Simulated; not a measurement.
# EuCd₂Sb₂

**What was measured.** “Magnetic exchange induced Weyl state in a semimetal EuCd2Sb2”, 2019, arxiv:1903.12532 reports, for a bulk crystal of EuCd2Sb2: lattice constant a 4.6926 ± 0.0006 Å; lattice constant c 7.7072 ± 0.0008 Å.

The results are compared with them further down.

Level of theory: DFT, PBE, scalar-relativistic, collinear spin; plane waves to 420 eV with PAW datasets, Γ-centred 8×8×4 mesh, 0.05 eV Gaussian smearing; PAW files: the program's generated set soft_2.

```
CELL_PARAMETERS angstrom
4.78537 0.00000 0.00000
-2.39269 4.14425 0.00000
0.00000 0.00000 7.65053
ATOMIC_POSITIONS crystal
Cd 0.66667 0.33333 0.36419
Cd 0.33333 0.66667 0.63581
Eu 0.00000 0.00000 0.00000
Sb 0.66667 0.33333 0.75761
Sb 0.33333 0.66667 0.24239
```

The chain of runs began from a structure of the Materials Project database, expanded in volume; all values here are this work's own. Such entries can be computed or ordered models and not known phases.

Magnetic state: ferromagnetic, site spin moments Eu 6.86 μB.

The geometry was relaxed with PBE and stays fixed; the gap of the first row includes a band path, the others are on their meshes. A negative pressure means that the level wants a smaller cell.

| level | k-mesh | gap (eV) | P (GPa) | largest spin moment (μB) | f electrons (Löwdin) | rough cost (core-min) |
| --- | --- | --- | --- | --- | --- | --- |
| PBE | 8×8×4 | metal | 0.0 | 6.86 | 6.93 | – |
| LDA | 8×8×4 | metal | -4.4 | 6.85 | 6.92 | – |
| PBE with spin–orbit coupling, moments started along [001] | 8×8×4 | metal | -0.1 | 6.41 | 6.91 | 8 |
| r²SCAN | 8×8×4, 500 eV | metal | -0.8 | 6.91 | 6.95 | 2.6 |

Problem. What do the gap, the largest spin moment and the pressure become under PBEsol (8×8×4)?

Solution. Gap zero (metallic), pressure -2.7 GPa, largest spin moment 6.85 μB.

**Why the levels differ.**

To first order a pressure P at this geometry moves the equilibrium volume by ΔV/V ≈ P/B0, with B0 = 39 GPa from PBE's equation of state: r²SCAN −0.80/38.6 = −2.1 %, about 29.7 Å³/atom; PBEsol −2.66/38.6 = −6.9 %, about 28.3 Å³/atom; LDA −4.40/38.6 = −11.4 %, about 26.9 Å³/atom (from 30.34). These are estimates, not relaxations, and those over 6 % overshoot where the cell shrinks, since it stiffens.

The pressures rise from LDA over PBEsol to PBE. The gradient terms favour an uneven density and so weaken the binding; PBEsol's are smaller than PBE's, and LDA has none.

**Against experiment.** A measured lattice constant a of EuCd2Sb2 is 4.6926 Å (“Magnetic exchange induced Weyl state in a semimetal EuCd2Sb2”, 2019, arxiv:1903.12532); the calculated 4.785 Å misses it by +2.0 %. 2 values of this kind are on record (4.6926 to 4.703 Å); this one was drawn at random, those with a stated uncertainty first. A measured lattice constant c of EuCd2Sb2 is 7.7072 Å (“Magnetic exchange induced Weyl state in a semimetal EuCd2Sb2”, 2019, arxiv:1903.12532); the calculated 7.651 Å misses it by -0.7 %. 2 values of this kind are on record (7.7072 to 7.7267 Å); this one was drawn at random, those with a stated uncertainty first. The calculation is for a static lattice, without zero-point motion or thermal expansion.

Site moments are integrated over atomic spheres, and over Gaussian weights of 0.5 Å with spin–orbit coupling, which catches less, so rows with and without it don't compare exactly; the coupling itself also lowers spin moments.

Without a U the 4f levels of Eu lie too near the Fermi level, so their share of the states there, and what hangs on it, is overstated. The run wasn't fully tested for a lower electronic state.

Levels after the first row that show no cost went on from its state.

Pressures are a third of the stress tensor's trace; costs are rough, on shared cores (Arm Neoverse V2).

The spin moment and f count point to divalent Eu with a half-filled 4f shell, whose exchange splitting keeps the moment large with every functional. In the Zintl picture, Eu gives two electrons to a covalently bonded Cd–Sb network, filling mainly Sb 5p states, while Cd 5s character dominates the lowest conduction states. This electron count would allow a small gap or a semimetal, so metallic behaviour isn't a sign of a different Eu valence.

The lattice error is anisotropic: PBE stretches the layers in the plane but slightly compresses the stacking axis, so the axial ratio comes out too small. Uniform underbinding can't explain this; the balance between the Cd–Sb network and the Eu–Sb contacts is probably off, perhaps through spurious 4f participation in bonding. Of the estimated volumes, r²SCAN's lies closest to that implied by the measured lattice constants, though this doesn't test whether it also corrects the cell shape. A zero gap in the ferromagnetic state doesn't by itself distinguish Weyl crossings from ordinary band overlap.
